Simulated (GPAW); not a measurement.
# HfN (P6_3/mmc) in GPAW: settings compared

One crystal, HfN, is run at these levels: PBEsol+D3(BJ), PBEsol+D3(BJ)+ATM; tasks: relaxation of cell and atoms.

All numbers are computed with GPAW 26.7.0; they aren't measurements. Logs are shortened: lines on timing, memory, paths and dates and some standing lists are left out, and cuts for length are marked. The log counts tension as positive stress, the text compression.

### 1 The structure

It takes space group P6_3/mmc (No. 194, hexagonal). The conventional cell has a = 3.134 Å, b = 3.134 Å, c = 5.417 Å, α = 90.00°, β = 90.00°, γ = 120.00°. Hf (site symmetry -6m2) is surrounded by 6 N at 2.26 Å. N (site symmetry -3m) has 6 Hf at 2.26 Å as nearest neighbours.

The cell comes from a database or a generator and needn't be the stable form of this composition.

### 2 Relaxation of cell and atoms, PBEsol+D3(BJ)

run.py reads:

```python
from ase import Atoms
from ase.calculators.mixing import SumCalculator
from ase.filters import FrechetCellFilter
from ase.io import write
from ase.optimize import BFGS
from dftd3.ase import DFTD3
from gpaw import GPAW, PW, setup_paths

setup_paths.insert(0, '.')

atoms = Atoms(['Hf', 'Hf', 'N', 'N'],
              cell=[[3.1339080219, 0.0, 0.0],
                    [-1.566954011, 2.7140439601, 0.0],
                    [0.0, 0.0, 5.41676772]],
              scaled_positions=[[0.3333333333, 0.6666666667, 0.25],
                                [0.6666666667, 0.3333333333, 0.75],
                                [0.0, 0.0, 0.5],
                                [0.0, 0.0, 0.0]],
              pbc=True)

calc = GPAW(mode=PW(800),
            xc='PBEsol',
            kpts={'size': (7, 7, 4), 'gamma': True},
            occupations={'name': 'fermi-dirac', 'width': 0.05},
            nbands=33,
            convergence={'density': 1e-05, 'forces': 0.0001},
            maxiter=150,
            txt='gpaw.txt')
atoms.calc = SumCalculator([calc, DFTD3(method='pbesol', damping='d3bj')])
opt = BFGS(FrechetCellFilter(atoms), trajectory='relax.traj', logfile='-')
done = opt.run(fmax=0.02, steps=60)
calc.write('gs.gpw')
write('result.traj', atoms)
print('Converged:', done)
print('Cell:', atoms.cell.cellpar().round(4))
print('Volume:', round(atoms.get_volume(), 4))
print(atoms.get_scaled_positions().round(5))
```

Potentials or basis: PAW data sets generated in the run's folder for this functional, pw.

The run is started by

```sh
$ gpaw-setup -f PBEsol Hf N
$ OMP_NUM_THREADS=1 python run.py
```

gpaw.txt:

```text
__  _  _
 | _ |_)|_||  |
 |__||  | ||/\| - 26.7.0

Input parameters:
  mode=PW(ecut=800.0),
  convergence={'density': 1e-05, 'forces': 0.0001},
  kpts=MonkhorstPack(size=(7, 7, 4), gamma=True),
  maxiter=150,
  nbands=33,
  occupations=Occupations(name='fermi-dirac', width=0.05),
  xc=XC(name='PBEsol')

Diagonalizing LCAO Hamiltonian
Converting LCAO to pw mode

            Hf

       N Hf

       N

Atoms  # Å, Bohr magnetons
|   | symbol |         x |        y |        z |    initial magnetic moments |
|---|--------|-----------|----------|----------|-----------------------------|
| 0 |     Hf | -0.000000 | 1.809363 | 1.354192 | ( 0.0000,  0.0000,  0.0000) |
| 1 |     Hf |  1.566954 | 0.904681 | 4.062576 | ( 0.0000,  0.0000,  0.0000) |
| 2 |      N |  0.000000 | 0.000000 | 2.708384 | ( 0.0000,  0.0000,  0.0000) |
| 3 |      N |  0.000000 | 0.000000 | 0.000000 | ( 0.0000,  0.0000,  0.0000) |

Unit cell  # Å
| periodic |         x |        y |        z |  lengths |     angles |
|----------|-----------|----------|----------|----------|------------|
|      yes |  3.133908 | 0.000000 | 0.000000 | 3.133908 |  90.000000 |
|      yes | -1.566954 | 2.714044 | 0.000000 | 3.133908 |  90.000000 |
|      yes |  0.000000 | 0.000000 | 5.416768 | 5.416768 | 120.000000 |

Number of symmetries: 12
Symmetry operations  # r_c * U_cc + t_c -> r_c
|    | kind |            matrix            |
|----|------|------------------------------|
|  0 |  σ   |  1, 1, 0,  0,-1, 0,  0, 0, 1 |
|  1 |  S6  |  1, 1, 0, -1, 0, 0,  0, 0,-1 |
|  2 |  E   |  1, 0, 0,  0, 1, 0,  0, 0, 1 |
|  3 |  C2  |  1, 0, 0, -1,-1, 0,  0, 0,-1 |
|  4 |  C2  |  0, 1, 0,  1, 0, 0,  0, 0,-1 |
|  5 |  C3  |  0, 1, 0, -1,-1, 0,  0, 0, 1 |
|  6 |  S6  |  0,-1, 0,  1, 1, 0,  0, 0,-1 |
|  7 |  σ   |  0,-1, 0, -1, 0, 0,  0, 0, 1 |
|  8 |  σ   | -1, 0, 0,  1, 1, 0,  0, 0, 1 |
|  9 |  i   | -1, 0, 0,  0,-1, 0,  0, 0,-1 |
| 10 |  C3  | -1,-1, 0,  1, 0, 0,  0, 0, 1 |
| 11 |  C2  | -1,-1, 0,  0, 1, 0,  0, 0,-1 |
[... 134 lines left out ...]
SCF iterations
|iter     | |      energy | eigst |  dens |force |
|---------|-|-------------|-------|-------|------|
|iter:   1| |  -44.371084 | -0.04 |       |      |
|iter:   2| |  -43.325743 | -2.08 | -0.92 |      |
|iter:   3| |  -40.885346 | -1.26 | -0.98 |      |
|iter:   4| |  -40.895156 | -2.86 | -1.64 |      |
|iter:   5| |  -40.909199 | -3.11 | -1.86 |      |
|iter:   6| |  -40.909332c| -4.48 | -2.89 |      |
|iter:   7| |  -40.909045c| -4.77 | -3.09 |      |
|iter:   8| |  -40.909039c| -6.15 | -3.51 |      |
|iter:   9| |  -40.909039c| -7.63c| -4.16 |      |
|iter:  10| |  -40.909039c| -8.10c| -4.99 |      |
|iter:  11| |  -40.909039c| -9.06c| -5.62c|      |
|iter:  12| |  -40.909039c|-10.02c| -6.33c|-4.91c|

Converged in 12 steps
Energy contributions relative to reference atoms: (reference = -822476.690814)

Energy contributions:
  Kinetic:          39.355130
  Coulomb:         -40.007646
  Zero:             -0.540023
  External:          0.000000
  Xc:              -39.711180
  Entropy:          -0.010639
  Spinorbit:         0.000000
  ----------------------------
  Free energy:     -40.914359
  Extrapolated:    -40.909039

dipole moment: (-7.777015, -13.470185, -13.442116)  # |e|*Ang

Fermi level: 13.080
Eigenvalues  # (at kpt = [0.000, 0.000, 0.000])
| band index |      eig [eV] | occ [0-2] |
|------------|---------------|-----------|
|          0 |       -48.842 |     2.000 |
|        ... |               |           |
|          9 |        -0.805 |     2.000 |
|         10 |         4.671 |     2.000 |
|         11 |         8.566 |     2.000 |
|         12 |         8.566 |     2.000 |
|         13 |         9.732 |     2.000 |
|         14 |         9.732 |     2.000 |
[... 23 lines left out ...]
Forces  # eV/Ang
|        x |        y |        z |
|----------|----------|----------|
|  0.00000 |  0.00000 | -0.00000 |  # Hf   0
| -0.00000 | -0.00000 |  0.00000 |  # Hf   1
|  0.00000 |  0.00000 |  0.00000 |  # N    2
|  0.00000 |  0.00000 |  0.00000 |  # N    3

Interpolating wave functions to new cell

            Hf

       N Hf

       N

Atoms  # Å, Bohr magnetons
|   | symbol |         x |         y |        z |    initial magnetic moments |
|---|--------|-----------|-----------|----------|-----------------------------|
| 0 |     Hf | -0.000000 |  1.806089 | 1.351365 | ( 0.0000,  0.0000,  0.0000) |
| 1 |     Hf |  1.564119 |  0.903044 | 4.054094 | ( 0.0000,  0.0000,  0.0000) |
| 2 |      N |  0.000000 | -0.000000 | 2.702729 | ( 0.0000,  0.0000,  0.0000) |
| 3 |      N |  0.000000 | -0.000000 | 0.000000 | ( 0.0000,  0.0000,  0.0000) |

Unit cell  # Å
| periodic |         x |         y |         z |  lengths |     angles |
|----------|-----------|-----------|-----------|----------|------------|
|      yes |  3.128238 | -0.000000 |  0.000000 | 3.128238 |  90.000000 |
|      yes | -1.564119 |  2.709133 | -0.000000 | 3.128238 |  90.000000 |
|      yes |  0.000000 | -0.000000 |  5.405459 | 5.405459 | 120.000000 |

Number of symmetries: 12
Symmetry operations  # r_c * U_cc + t_c -> r_c
|    | kind |            matrix            |
|----|------|------------------------------|
|  0 |  σ   |  1, 1, 0,  0,-1, 0,  0, 0, 1 |
|  1 |  S6  |  1, 1, 0, -1, 0, 0,  0, 0,-1 |
|  2 |  E   |  1, 0, 0,  0, 1, 0,  0, 0, 1 |
|  3 |  C2  |  1, 0, 0, -1,-1, 0,  0, 0,-1 |
|  4 |  C2  |  0, 1, 0,  1, 0, 0,  0, 0,-1 |
|  5 |  C3  |  0, 1, 0, -1,-1, 0,  0, 0, 1 |
|  6 |  S6  |  0,-1, 0,  1, 1, 0,  0, 0,-1 |
|  7 |  σ   |  0,-1, 0, -1, 0, 0,  0, 0, 1 |
|  8 |  σ   | -1, 0, 0,  1, 1, 0,  0, 0, 1 |
|  9 |  i   | -1, 0, 0,  0,-1, 0,  0, 0,-1 |
| 10 |  C3  | -1,-1, 0,  1, 0, 0,  0, 0, 1 |
| 11 |  C2  | -1,-1, 0,  0, 1, 0,  0, 0,-1 |
[... 169 lines left out ...]
|          9 |        -0.721 |     2.000 |
|         10 |         4.720 |     2.000 |
|         11 |         8.625 |     2.000 |
|         12 |         8.625 |     2.000 |
|         13 |         9.798 |     2.000 |
|         14 |         9.798 |     2.000 |
[... 8 lines left out ...]
|         23 |        19.034 |     0.000 |
|         24 |        19.034 |     0.000 |
|        ... |               |           |
|         32 |        33.229 |     0.000 |

No gap
No difference between direct/indirect transitions

Stress tensor  # eV/Ang^3
|        x |         y |         z |
|----------|-----------|-----------|
| 0.000437 |  0.000000 |  0.000000 |
| 0.000000 |  0.000437 | -0.000000 |
| 0.000000 | -0.000000 |  0.006213 |

Forces  # eV/Ang
|       x |        y |        z |
|---------|----------|----------|
| 0.00000 |  0.00000 |  0.00000 |  # Hf   0
| 0.00000 | -0.00000 | -0.00000 |  # Hf   1
| 0.00000 |  0.00000 |  0.00000 |  # N    2
| 0.00000 | -0.00000 |  0.00000 |  # N    3

Interpolating wave functions to new cell

            Hf

       N Hf

       N

Atoms  # Å, Bohr magnetons
|   | symbol |         x |        y |        z |    initial magnetic moments |
|---|--------|-----------|----------|----------|-----------------------------|
| 0 |     Hf | -0.000000 | 1.794090 | 1.340867 | ( 0.0000,  0.0000,  0.0000) |
| 1 |     Hf |  1.553728 | 0.897045 | 4.022602 | ( 0.0000,  0.0000,  0.0000) |
| 2 |      N | -0.000000 | 0.000000 | 2.681735 | ( 0.0000,  0.0000,  0.0000) |
| 3 |      N | -0.000000 | 0.000000 | 0.000000 | ( 0.0000,  0.0000,  0.0000) |

Unit cell  # Å
| periodic |         x |        y |         z |  lengths |     angles |
|----------|-----------|----------|-----------|----------|------------|
|      yes |  3.107456 | 0.000000 | -0.000000 | 3.107456 |  90.000000 |
|      yes | -1.553728 | 2.691136 |  0.000000 | 3.107456 |  90.000000 |
|      yes | -0.000000 | 0.000000 |  5.363469 | 5.363469 | 120.000000 |

Number of symmetries: 12
Symmetry operations  # r_c * U_cc + t_c -> r_c
|    | kind |            matrix            |
|----|------|------------------------------|
|  0 |  σ   |  1, 1, 0,  0,-1, 0,  0, 0, 1 |
|  1 |  S6  |  1, 1, 0, -1, 0, 0,  0, 0,-1 |
|  2 |  E   |  1, 0, 0,  0, 1, 0,  0, 0, 1 |
|  3 |  C2  |  1, 0, 0, -1,-1, 0,  0, 0,-1 |
|  4 |  C2  |  0, 1, 0,  1, 0, 0,  0, 0,-1 |
|  5 |  C3  |  0, 1, 0, -1,-1, 0,  0, 0, 1 |
|  6 |  S6  |  0,-1, 0,  1, 1, 0,  0, 0,-1 |
|  7 |  σ   |  0,-1, 0, -1, 0, 0,  0, 0, 1 |
|  8 |  σ   | -1, 0, 0,  1, 1, 0,  0, 0, 1 |
|  9 |  i   | -1, 0, 0,  0,-1, 0,  0, 0,-1 |
| 10 |  C3  | -1,-1, 0,  1, 0, 0,  0, 0, 1 |
| 11 |  C2  | -1,-1, 0,  0, 1, 0,  0, 0,-1 |
[... 171 lines left out ...]
|          9 |        -0.405 |     2.000 |
|         10 |         4.905 |     2.000 |
|         11 |         8.844 |     2.000 |
|         12 |         8.844 |     2.000 |
|         13 |        10.043 |     2.000 |
|         14 |        10.043 |     2.000 |
[... 8 lines left out ...]
|         23 |        19.503 |     0.000 |
|         24 |        19.503 |     0.000 |
|        ... |               |           |
|         32 |        31.344 |     0.000 |

No gap
No difference between direct/indirect transitions

Stress tensor  # eV/Ang^3
|         x |         y |         z |
|-----------|-----------|-----------|
| -0.037520 | -0.000000 | -0.000000 |
| -0.000000 | -0.037520 |  0.000000 |
| -0.000000 |  0.000000 | -0.035597 |

Forces  # eV/Ang
|        x |        y |        z |
|----------|----------|----------|
|  0.00000 |  0.00000 |  0.00000 |  # Hf   0
| -0.00000 | -0.00000 | -0.00000 |  # Hf   1
|  0.00000 | -0.00000 |  0.00000 |  # N    2
|  0.00000 | -0.00000 |  0.00000 |  # N    3

Interpolating wave functions to new cell

            Hf

       N Hf

       N

Atoms  # Å, Bohr magnetons
|   | symbol |         x |         y |        z |    initial magnetic moments |
|---|--------|-----------|-----------|----------|-----------------------------|
| 0 |     Hf | -0.000000 |  1.794484 | 1.341090 | ( 0.0000,  0.0000,  0.0000) |
| 1 |     Hf |  1.554068 |  0.897242 | 4.023269 | ( 0.0000,  0.0000,  0.0000) |
| 2 |      N | -0.000000 | -0.000000 | 2.682180 | ( 0.0000,  0.0000,  0.0000) |
| 3 |      N | -0.000000 |  0.000000 | 0.000000 | ( 0.0000,  0.0000,  0.0000) |

Unit cell  # Å
| periodic |         x |        y |         z |  lengths |     angles |
|----------|-----------|----------|-----------|----------|------------|
|      yes |  3.108137 | 0.000000 | -0.000000 | 3.108137 |  90.000000 |
|      yes | -1.554068 | 2.691726 |  0.000000 | 3.108137 |  90.000000 |
|      yes | -0.000000 | 0.000000 |  5.364359 | 5.364359 | 120.000000 |

Number of symmetries: 12
Symmetry operations  # r_c * U_cc + t_c -> r_c
|    | kind |            matrix            |
|----|------|------------------------------|
|  0 |  σ   |  1, 1, 0,  0,-1, 0,  0, 0, 1 |
|  1 |  S6  |  1, 1, 0, -1, 0, 0,  0, 0,-1 |
|  2 |  E   |  1, 0, 0,  0, 1, 0,  0, 0, 1 |
|  3 |  C2  |  1, 0, 0, -1,-1, 0,  0, 0,-1 |
|  4 |  C2  |  0, 1, 0,  1, 0, 0,  0, 0,-1 |
|  5 |  C3  |  0, 1, 0, -1,-1, 0,  0, 0, 1 |
|  6 |  S6  |  0,-1, 0,  1, 1, 0,  0, 0,-1 |
|  7 |  σ   |  0,-1, 0, -1, 0, 0,  0, 0, 1 |
|  8 |  σ   | -1, 0, 0,  1, 1, 0,  0, 0, 1 |
|  9 |  i   | -1, 0, 0,  0,-1, 0,  0, 0,-1 |
| 10 |  C3  | -1,-1, 0,  1, 0, 0,  0, 0, 1 |
| 11 |  C2  | -1,-1, 0,  0, 1, 0,  0, 0,-1 |
[... 169 lines left out ...]
|          9 |        -0.414 |     2.000 |
|         10 |         4.900 |     2.000 |
|         11 |         8.838 |     2.000 |
|         12 |         8.838 |     2.000 |
|         13 |        10.036 |     2.000 |
|         14 |        10.036 |     2.000 |
[... 8 lines left out ...]
|         23 |        19.490 |     0.000 |
|         24 |        19.490 |     0.000 |
|        ... |               |           |
|         32 |        31.328 |     0.000 |

No gap
No difference between direct/indirect transitions

Stress tensor  # eV/Ang^3
|         x |         y |         z |
|-----------|-----------|-----------|
| -0.036302 | -0.000000 | -0.000000 |
| -0.000000 | -0.036302 |  0.000000 |
| -0.000000 |  0.000000 | -0.034517 |

Forces  # eV/Ang
|        x |        y |        z |
|----------|----------|----------|
| -0.00000 |  0.00000 |  0.00000 |  # Hf   0
|  0.00000 |  0.00000 | -0.00000 |  # Hf   1
|  0.00000 |  0.00000 |  0.00000 |  # N    2
| -0.00000 | -0.00000 |  0.00000 |  # N    3

# Writing to gs.gpw (mode='')
```

Run time: 2.1 min. Hardware: 1 thread of Arm Neoverse V2, shared host; peak memory 0.3 GiB.

Results:

```yaml
Free_energy: -42.4903 eV
Relaxed_volume: 11.22 Å³/atom
Relaxed_cell: a = 3.108 Å, b = 3.108 Å, c = 5.364 Å, α = 90.00°, β = 90.00°, γ = 120.00°
Space_group_after_relaxing_to_0.05_Å: P6_3/mmc (No. 194)
Energy_gained_by_relaxing: 6.0 meV/atom
Ionic_steps: 4
Pressure_after_relaxing: 0.0 GPa
Band_gap_on_the_k_mesh: none (metal or under the smearing width)
Dispersion_energy_per_atom: -0.398 eV
```

The path:
| step | energy change (eV) | largest force (eV/Å) | pressure (GPa) | volume (Å³) |
| --- | --- | --- | --- | --- |
| 1 | 0.0000 | 0.0000 | -7.42 | 46.07 |
| 2 | -0.0101 | 0.0000 | -5.87 | 45.81 |
| 3 | -0.0240 | 0.0000 | 0.19 | 44.85 |
| 4 | -0.0241 | 0.0000 | 0.01 | 44.88 |

Final structure:
```xyz
4
Lattice="3.1081 0.0000 0.0000 -1.5541 2.6917 0.0000 0.0000 0.0000 5.3644" Properties=species:S:1:pos:R:3 pbc="T T T"
Hf    0.0000    1.7945    1.3411
Hf    1.5541    0.8972    4.0233
N     0.0000    0.0000    2.6822
N     0.0000    0.0000    0.0000
```

Caveat: the real-space grid changes only in steps as the cell moves; pairwise dispersion overbinds metals, which lowers pressure and volume. The run has no spin-orbit coupling, so splittings on Hf are missing.

(Part 1 of 2 ends here.)
